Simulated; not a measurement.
# H₂ on a Al(101) slab cut from the P6_3/mmc phase: a line through a two-coordinate scan

How does the energy of H₂ on a Al(101) slab cut from the P6_3/mmc phase (18 atoms of substrate and one adsorbate in a 2 × 1 cell) vary with height of the H2 axis above the plane of Al17, at distance H19-H20 = 1.849 Å?

Method: DFT PBE, scalar-relativistic, plane waves, PAW.

26 further runs of the same task are left out: 26 set aside as unsound or not needed. Runs told in other sessions of the task aren't counted.

**1. The system as given**

Symmetry: P1, No. 1, triclinic system. Conventional cell: a = 5.707 Å, b = 9.806 Å, c = 22.790 Å, α = 90.00°, β = 90.00°, γ = 98.37°. Around Al (site symmetry 1) lie 7 Al at 2.85 to 2.87 Å. Around Al (site symmetry 1) lie 9 Al at 2.85 to 2.97 Å. Al (site symmetry 1) is surrounded by 9 Al at 2.85 to 2.99 Å. Al (site symmetry 1) is surrounded by 10 Al at 2.85 to 2.96 Å. Only part of the 20 independent sites is listed.

Structure file:

```
CELL_PARAMETERS angstrom
5.70709 0.00000 0.00000
-1.42677 9.70148 0.00000
0.00000 0.00000 22.79037
ATOMIC_POSITIONS crystal
Al 0.26622 0.06489 0.17551
Al 0.76622 0.06489 0.17551
Al 0.33548 0.34192 0.21920
Al 0.83548 0.34192 0.21920
Al 0.14933 0.59733 0.22794
Al 0.64933 0.59733 0.22794
Al 0.46318 0.85274 0.23668
Al 0.96318 0.85274 0.23668
Al 0.03198 0.12771 0.28083
Al 0.53198 0.12771 0.28083
Al 0.09979 0.40422 0.33011
Al 0.59979 0.40422 0.33011
Al 0.41440 0.65967 0.33698
Al 0.91440 0.65967 0.33698
Al 0.22631 0.91108 0.34493
Al 0.72631 0.91108 0.34493
Al 0.29624 0.18141 0.38571
Al 0.79624 0.18141 0.38571
H 0.31432 0.91108 0.40545
H 0.63830 0.91108 0.40545
```

This is the geometry of the first run shown, built on a cell relaxed beforehand with the same method.

**2. Plan of the line**

Atoms count from 1 in the order of the input.

H2 lies flat over one site of a rigid substrate while its bond length and height are varied.

The axes are (1) distance H19-H20: 8 values from 0.650 to 2.650 Å; (2) height of the H2 axis above the plane of Al17: 9 values from 0.45 to 3.60 Å.

Nothing else is relaxed. Points are written as (first, second).

**3. Grid point (1.849 Å, 0.45 Å)**

A dipole layer in the vacuum cancels the field that periodic copies would set up if the slab's two faces differ.

Contents of input.yaml:

```yaml
crystal:
  lattice:
    - [5.7070863109, 0.0, 0.0]
    - [-1.4267715777, 9.7014842373, 0.0]
    - [0.0, 0.0, 22.7903703632]
  atoms:
    - { symbol: Al, position: [0.2662216041, 0.0648864163, 0.1755127247] }
    - { symbol: Al, position: [0.7662216041, 0.0648864163, 0.1755127247] }
    - { symbol: Al, position: [0.3354806058, 0.3419224231, 0.2192029853] }
    - { symbol: Al, position: [0.8354806058, 0.3419224231, 0.2192029853] }
    - { symbol: Al, position: [0.1493324061, 0.5973296244, 0.2279410374] }
    - { symbol: Al, position: [0.6493324061, 0.5973296244, 0.2279410374] }
    - { symbol: Al, position: [0.4631842064, 0.8527368258, 0.2366790895] }
    - { symbol: Al, position: [0.9631842064, 0.8527368258, 0.2366790895] }
    - { symbol: Al, position: [0.0319772084, 0.1277109167, 0.2808262503] }
    - { symbol: Al, position: [0.5319772084, 0.1277109167, 0.2808262503] }
    - { symbol: Al, position: [0.099791759, 0.4042231279, 0.3301071124] }
    - { symbol: Al, position: [0.599791759, 0.4042231279, 0.3301071124] }
    - { symbol: Al, position: [0.414400053, 0.6596656505, 0.3369822082] }
    - { symbol: Al, position: [0.914400053, 0.6596656505, 0.3369822082] }
    - { symbol: Al, position: [0.226307692, 0.9110819249, 0.3449259127] }
    - { symbol: Al, position: [0.726307692, 0.9110819249, 0.3449259127] }
    - { symbol: Al, position: [0.2962427236, 0.181407199, 0.3857054635] }
    - { symbol: Al, position: [0.7962427236, 0.181407199, 0.3857054635] }
    - { symbol: H, position: [0.3143160995, 0.9110819249, 0.405450645] }
    - { symbol: H, position: [0.6382992845, 0.9110819249, 0.405450645] }
basis:
  ecutwfc: 420
kpoints:
  mp_grid: { grid: [5, 3, 1] }
hamiltonian:
  xc: pbe
  pseudopotentials: { kind: paw, paw: { folder: soft_1 } }
scf:
  occupations: { method: gaussian, width: 0.1 }
output:
  forces: true
  eigenvalues: true
efield:
  axis: 3
  dipole_correction: true
  ramp_width: 0.04
```

The run is started by

```bash
dft run input.yaml --threads 1 --pin off --max-ram 3072MiB --backend cpu --events-out ev --progress --plain --runs-dir out
```

The program printed, cut to the lines that bear on the results:

```text
Warning: RAYON_NUM_THREADS=1 ignored (pool sized by the plan → 1); use --threads N
[...]
Pseudopotentials: kind: paw
Pseudopotential: Al, paw, valence charge 3, recommended cutoff 420 eV (normal), <dir>
Pseudopotential: H, paw, valence charge 1, recommended cutoff 420 eV (normal), <dir>
Functional definition: PBE
[...]
Crystal: 20 atoms, lattice volume = 1261.839 Å³
Basis set: ecut = 420 eV, 24709 PW (Γ), exchange–correlation on 80×144×320 points (8 copies of the dense FFT grid, shifted against one another)
Bands: 48, of which v1, the nominal top of the filled ones, is band 28 counted from 1 (27 counted from 0)
Symmetry: 1 space group operations
Space group: P1 (ITA 1), of the structure as read, at distance tolerance 1.1e-4 Å
k-points: 8 of 15 (time reversal used)
[...]
SCF iter   1: F=—  HF=-9703.009139 eV  |F-HF|=—  |Δ(HF+E_count)|=         —  Δρ=2.06e-2  dr2=1.64e1  ethr=3.10e-3  p=0.000 e·Å  D=3.42e-7 V/Å  ΔV_dip=-0.00 eV  dr2_dipole=3.43e-1  V_vac-E_F(+/−)=6.29/6.29 eV  ⟨swp⟩=8.0  Hψ=2324  notcnv=0  defer=2
[...]
SCF iter   9: F=-9699.262160 eV  HF=-9699.262160 eV  |F-HF|=5.75e-8  |Δ(HF+E_count)|=   2.48e-7  Δρ=6.03e-7  dr2=9.88e-9  ethr=1.79e-10  p=-0.038 e·Å  D=-5.43e-3 V/Å  ΔV_dip=0.12 eV  dr2_dipole=2.22e-11  V_vac-E_F(+/−)=4.37/4.24 eV  ⟨swp⟩=40.5  Hψ=3480  notcnv=0
[...]
SCF converged after 9 iterations
Free energy (F): -9699.262160 eV
[...]
E sigma→0 (E₀):  -9699.244154 eV
Entropy (-TS):   -0.036012 eV (-1.801 meV/atom)
Fermi energy:    -1.337458 eV
Dipole field:    D = -0.005426 V/Å  (p = -0.037838 e·Å, saw-weighted, corrected)
Work function:   Φ+ = 4.3677 eV   Φ− = 4.2440 eV
Levels:          The Fermi level and band energies are counted from a zero that moves with the ramp; work functions are not
[...]
--- Forces (eV/Å), atoms counted from 1 ---
  atom   1  Al     0.03388425     0.15616893     0.06041276
  atom   2  Al    -0.03593388     0.13356011     0.06780143
  atom   3  Al     0.02215828     0.09988333     0.00694959
  atom   4  Al     0.00203423     0.14277731     0.03421634
  atom   5  Al    -0.05063936    -0.14966888    -0.02971925
  atom   6  Al     0.03821070    -0.15444629    -0.02069010
  atom   7  Al    -0.00057160    -0.05054613     0.06872104
  atom   8  Al    -0.00725579    -0.08554800    -0.11317938
[...]
--- Band table (eV; the first three rows and the last of 8) ---
[...]
```

It took 36 s on 1 thread of Intel Xeon 6975P-C (Granite Rapids), shared host; peak memory 1.1 GiB.

Read from this run: work function 4.37 eV (top face), 4.24 eV (bottom face); dipole along +c -0.038 e·Å per cell.

**4. Point (1.849 Å, 0.77 Å)**

Changes to input.yaml since step 3:

```diff
@@ -24,4 +24,4 @@
     - { symbol: Al, position: [0.7962427236, 0.181407199, 0.3857054635] }
-    - { symbol: H, position: [0.3143160995, 0.9110819249, 0.405450645] }
-    - { symbol: H, position: [0.6382992845, 0.9110819249, 0.405450645] }
+    - { symbol: H, position: [0.3143160995, 0.9110819249, 0.419491663] }
+    - { symbol: H, position: [0.6382992845, 0.9110819249, 0.419491663] }
 basis:
```

The run is started by

```bash
dft run input.yaml --threads 1 --pin off --max-ram 3072MiB --backend cpu --events-out ev --progress --plain --runs-dir out
```

The program printed, cut to the lines that bear on the results:

```text
Warning: RAYON_NUM_THREADS=1 ignored (pool sized by the plan → 1); use --threads N
[...]
Pseudopotentials: kind: paw
Pseudopotential: Al, paw, valence charge 3, recommended cutoff 420 eV (normal), <dir>
Pseudopotential: H, paw, valence charge 1, recommended cutoff 420 eV (normal), <dir>
Functional definition: PBE
[...]
Crystal: 20 atoms, lattice volume = 1261.839 Å³
Basis set: ecut = 420 eV, 24709 PW (Γ), exchange–correlation on 80×144×320 points (8 copies of the dense FFT grid, shifted against one another)
Bands: 48, of which v1, the nominal top of the filled ones, is band 28 counted from 1 (27 counted from 0)
Symmetry: 1 space group operations
Space group: P1 (ITA 1), of the structure as read, at distance tolerance 1.1e-4 Å
k-points: 8 of 15 (time reversal used)
[...]
SCF converged after 9 iterations
Free energy (F): -9699.501047 eV
[...]
E sigma→0 (E₀):  -9699.483473 eV
Entropy (-TS):   -0.035149 eV (-1.757 meV/atom)
Fermi energy:    -1.359452 eV
Dipole field:    D = -0.011487 V/Å  (p = -0.080101 e·Å, saw-weighted, corrected)
Work function:   Φ+ = 4.4736 eV   Φ− = 4.2118 eV
Levels:          The Fermi level and band energies are counted from a zero that moves with the ramp; work functions are not
[...]
--- Forces (eV/Å), atoms counted from 1 ---
  atom   1  Al     0.01124608     0.13559735     0.08834652
  atom   2  Al    -0.01534676     0.10417330     0.09744618
  atom   3  Al     0.00967705     0.12647742     0.01219153
  atom   4  Al     0.01497368     0.17000316     0.03771353
  atom   5  Al    -0.04351070    -0.12327758    -0.04066439
  atom   6  Al     0.03322015    -0.14441669    -0.03541079
  atom   7  Al    -0.00829838    -0.09160704    -0.01088144
  atom   8  Al    -0.00169983    -0.11356020    -0.12649741
[...]
--- Band table (eV; the first three rows and the last of 8) ---
[...]
```

Run time: 28 s. Hardware: 1 thread of Intel Xeon 6975P-C (Granite Rapids), shared host; peak memory 1.1 GiB.

From the log: work function 4.47 eV (top face), 4.21 eV (bottom face); dipole along +c -0.080 e·Å per cell.

**5. A run with other settings**

Changes to input.yaml since step 4:

```diff
@@ -34,3 +34,3 @@
 scf:
-  occupations: { method: gaussian, width: 0.1 }
+  max_iter: 75
 output:
```

The run is started by

```bash
dft run input.yaml --threads 1 --pin off --max-ram 3072MiB --backend cpu --events-out ev --progress --plain --runs-dir out
```

The program printed:

```text
Error: YAML parse error: `scf.occupations.method` is required: fixed only where the cell keeps a band gap throughout the run, explicit beside scf.occupations.values (under evaluate: without them), else a smearing such as fermi_dirac (scf.occupations.width is optional; its entry in the input reference gives the default)
```

Wall time 0.02 s (1 thread of Intel Xeon 6975P-C (Granite Rapids), shared host); peak memory 0.029 GiB.

**6. Reading the log**

The program refused the input before any cycle. The line that matters: «`scf.occupations.method` is required: fixed only where the cell keeps a band gap throughout the run, explicit beside scf.occupations.values (under evaluate: without them) ...»

In the input, scf.occupations.method is missing; scf.occupations.width is missing. A block that this kind of run needs isn't there.

What to do: set scf.occupations.method to gaussian and scf.occupations.width to 0.1.

**7. Point (1.849 Å, 1.09 Å)**

Changes to input.yaml since step 4:

```diff
@@ -24,4 +24,4 @@
     - { symbol: Al, position: [0.7962427236, 0.181407199, 0.3857054635] }
-    - { symbol: H, position: [0.3143160995, 0.9110819249, 0.419491663] }
-    - { symbol: H, position: [0.6382992845, 0.9110819249, 0.419491663] }
+    - { symbol: H, position: [0.3143160995, 0.9110819249, 0.4335326809] }
+    - { symbol: H, position: [0.6382992845, 0.9110819249, 0.4335326809] }
 basis:
```

The run is started by

```bash
dft run input.yaml --threads 1 --pin off --max-ram 3072MiB --backend cpu --events-out ev --progress --plain --runs-dir out
```

The program printed, cut to the lines that bear on the results:

```text
Warning: RAYON_NUM_THREADS=1 ignored (pool sized by the plan → 1); use --threads N
[...]
Pseudopotentials: kind: paw
Pseudopotential: Al, paw, valence charge 3, recommended cutoff 420 eV (normal), <dir>
Pseudopotential: H, paw, valence charge 1, recommended cutoff 420 eV (normal), <dir>
Functional definition: PBE
[...]
Crystal: 20 atoms, lattice volume = 1261.839 Å³
Basis set: ecut = 420 eV, 24709 PW (Γ), exchange–correlation on 80×144×320 points (8 copies of the dense FFT grid, shifted against one another)
Bands: 48, of which v1, the nominal top of the filled ones, is band 28 counted from 1 (27 counted from 0)
Symmetry: 1 space group operations
Space group: P1 (ITA 1), of the structure as read, at distance tolerance 1.1e-4 Å
k-points: 8 of 15 (time reversal used)
[...]
SCF converged after 9 iterations
Free energy (F): -9698.671886 eV
[...]
E sigma→0 (E₀):  -9698.653574 eV
Entropy (-TS):   -0.036624 eV (-1.831 meV/atom)
Fermi energy:    -1.408926 eV
Dipole field:    D = -0.019558 V/Å  (p = -0.136383 e·Å, saw-weighted, corrected)
Work function:   Φ+ = 4.6373 eV   Φ− = 4.1915 eV
Levels:          The Fermi level and band energies are counted from a zero that moves with the ramp; work functions are not
[...]
--- Forces (eV/Å), atoms counted from 1 ---
  atom   1  Al    -0.03318922     0.12024288     0.10542042
  atom   2  Al     0.02378027     0.08625481     0.11582395
  atom   3  Al    -0.01662140     0.14429732     0.02423310
  atom   4  Al     0.04167448     0.18055747     0.03599734
  atom   5  Al    -0.03208484    -0.09435343    -0.04917997
  atom   6  Al     0.02422073    -0.12295433    -0.04476437
  atom   7  Al    -0.01347872    -0.12838428    -0.10152966
  atom   8  Al     0.00526891    -0.13723602    -0.14321811
[...]
--- Band table (eV; the first three rows and the last of 8) ---
[...]
```

Wall time 37 s (1 thread of Intel Xeon 6975P-C (Granite Rapids), shared host); peak memory 1.1 GiB.

From the log: work function 4.64 eV (top face), 4.19 eV (bottom face); dipole along +c -0.136 e·Å per cell.

**8. Point (1.849 Å, 1.41 Å)**

Changes to input.yaml since step 7:

```diff
@@ -24,4 +24,4 @@
     - { symbol: Al, position: [0.7962427236, 0.181407199, 0.3857054635] }
-    - { symbol: H, position: [0.3143160995, 0.9110819249, 0.4335326809] }
-    - { symbol: H, position: [0.6382992845, 0.9110819249, 0.4335326809] }
+    - { symbol: H, position: [0.3143160995, 0.9110819249, 0.4475736989] }
+    - { symbol: H, position: [0.6382992845, 0.9110819249, 0.4475736989] }
 basis:
```

The run is started by

```bash
dft run input.yaml --threads 1 --pin off --max-ram 3072MiB --backend cpu --events-out ev --progress --plain --runs-dir out
```

The program printed, cut to the lines that bear on the results:

```text
Warning: RAYON_NUM_THREADS=1 ignored (pool sized by the plan → 1); use --threads N
[...]
Pseudopotentials: kind: paw
Pseudopotential: Al, paw, valence charge 3, recommended cutoff 420 eV (normal), <dir>
Pseudopotential: H, paw, valence charge 1, recommended cutoff 420 eV (normal), <dir>
Functional definition: PBE
[...]
Crystal: 20 atoms, lattice volume = 1261.839 Å³
Basis set: ecut = 420 eV, 24709 PW (Γ), exchange–correlation on 80×144×320 points (8 copies of the dense FFT grid, shifted against one another)
Bands: 48, of which v1, the nominal top of the filled ones, is band 28 counted from 1 (27 counted from 0)
Symmetry: 1 space group operations
Space group: P1 (ITA 1), of the structure as read, at distance tolerance 1.1e-4 Å
k-points: 8 of 15 (time reversal used)
[...]
SCF converged after 9 iterations
Free energy (F): -9697.813153 eV
[...]
E sigma→0 (E₀):  -9697.789530 eV
Entropy (-TS):   -0.047246 eV (-2.362 meV/atom)
Fermi energy:    -1.468178 eV
Dipole field:    D = -0.027265 V/Å  (p = -0.190131 e·Å, saw-weighted, corrected)
Work function:   Φ+ = 4.8120 eV   Φ− = 4.1906 eV
Levels:          The Fermi level and band energies are counted from a zero that moves with the ramp; work functions are not
[...]
--- Forces (eV/Å), atoms counted from 1 ---
  atom   1  Al    -0.09650703     0.11936298     0.09515140
  atom   2  Al     0.08191515     0.08809945     0.10706768
  atom   3  Al    -0.05037602     0.13460683     0.04363575
  atom   4  Al     0.07766457     0.16436345     0.03214619
  atom   5  Al    -0.01574456    -0.07486678    -0.04450085
  atom   6  Al     0.00814733    -0.09796243    -0.04134387
  atom   7  Al    -0.02157303    -0.14173718    -0.16142659
  atom   8  Al     0.02146668    -0.13446312    -0.15548514
[...]
--- Band table (eV; the first three rows and the last of 8) ---
[...]
```

Wall time 29 s (1 thread of Intel Xeon 6975P-C (Granite Rapids), shared host); peak memory 1.1 GiB.

Read from this run: work function 4.81 eV (top face), 4.19 eV (bottom face); dipole along +c -0.190 e·Å per cell.

**9. The run at (1.849 Å, 1.73 Å)**

Changes to input.yaml since step 8:

```diff
@@ -24,4 +24,4 @@
     - { symbol: Al, position: [0.7962427236, 0.181407199, 0.3857054635] }
-    - { symbol: H, position: [0.3143160995, 0.9110819249, 0.4475736989] }
-    - { symbol: H, position: [0.6382992845, 0.9110819249, 0.4475736989] }
+    - { symbol: H, position: [0.3143160995, 0.9110819249, 0.4616147169] }
+    - { symbol: H, position: [0.6382992845, 0.9110819249, 0.4616147169] }
 basis:
```

The run is started by

```bash
dft run input.yaml --threads 1 --pin off --max-ram 3072MiB --backend cpu --events-out ev --progress --plain --runs-dir out
```

The program printed, cut to the lines that bear on the results:

```text
Warning: RAYON_NUM_THREADS=1 ignored (pool sized by the plan → 1); use --threads N
[...]
Pseudopotentials: kind: paw
Pseudopotential: Al, paw, valence charge 3, recommended cutoff 420 eV (normal), <dir>
Pseudopotential: H, paw, valence charge 1, recommended cutoff 420 eV (normal), <dir>
Functional definition: PBE
[...]
Crystal: 20 atoms, lattice volume = 1261.839 Å³
Basis set: ecut = 420 eV, 24709 PW (Γ), exchange–correlation on 80×144×320 points (8 copies of the dense FFT grid, shifted against one another)
Bands: 48, of which v1, the nominal top of the filled ones, is band 28 counted from 1 (27 counted from 0)
Symmetry: 1 space group operations
Space group: P1 (ITA 1), of the structure as read, at distance tolerance 1.1e-4 Å
k-points: 8 of 15 (time reversal used)
[...]
SCF converged after 9 iterations
Free energy (F): -9697.249038 eV
[...]
E sigma→0 (E₀):  -9697.223622 eV
Entropy (-TS):   -0.050831 eV (-2.542 meV/atom)
Fermi energy:    -1.511663 eV
Dipole field:    D = -0.031975 V/Å  (p = -0.222974 e·Å, saw-weighted, corrected)
Work function:   Φ+ = 4.9335 eV   Φ− = 4.2048 eV
Levels:          The Fermi level and band energies are counted from a zero that moves with the ramp; work functions are not
[...]
--- Forces (eV/Å), atoms counted from 1 ---
  atom   1  Al    -0.10967525     0.12982842     0.05123317
  atom   2  Al     0.09619965     0.10587937     0.05764345
  atom   3  Al    -0.04396443     0.09207761     0.05879477
  atom   4  Al     0.06444779     0.12592868     0.03662674
  atom   5  Al    -0.00169558    -0.05943757    -0.02470738
  atom   6  Al    -0.00592849    -0.08571017    -0.03123810
  atom   7  Al    -0.03113600    -0.13423155    -0.17072424
  atom   8  Al     0.03663421    -0.10623408    -0.15573183
[...]
--- Band table (eV; the first three rows and the last of 8) ---
[...]
```

Run time: 26 s. Hardware: 1 thread of Intel Xeon 6975P-C (Granite Rapids), shared host; peak memory 1.1 GiB.

Read from this run: work function 4.93 eV (top face), 4.20 eV (bottom face); dipole along +c -0.223 e·Å per cell.

**10. The line in numbers**

```
height of the H2 axis above the plane of Al17 (Å)  step  energy (eV)  slope (eV per Å)  work function of the top face (eV)  dipole moment (e·Å)
                                             0.45     3         0.24              −4.6                                4.37               −0.038
                                             0.77     4         0.00               1.8                                4.47               −0.080
                                             1.09     7         0.83               2.9                                4.64               −0.136
                                             1.41     8         1.69               2.3                                4.81               −0.190
                                             1.73     9         2.25               1.3                                4.93               −0.223
```

Energies count from the lowest point of the line. Slopes come from the forces (and the stress, where the cell changes), not from differences of energies.

```tsv
run	outcome
step 5, run with method left out, width left out (against step 4)	refused
```

Of the points computed the energy is lowest at 0.77 Å. The highest point computed, at 1.73 Å, lies 2.25 eV above the lowest. This is one cut through a surface in two coordinates; the map's lowest point lies off it. The runs have no spin polarisation; an open-shell atom or a torn bond's fragment regains its moment more than about 2.3 Å from its partners, so points where that holds lie too high, by up to some tenths of an eV; an intact closed-shell molecule is not affected.
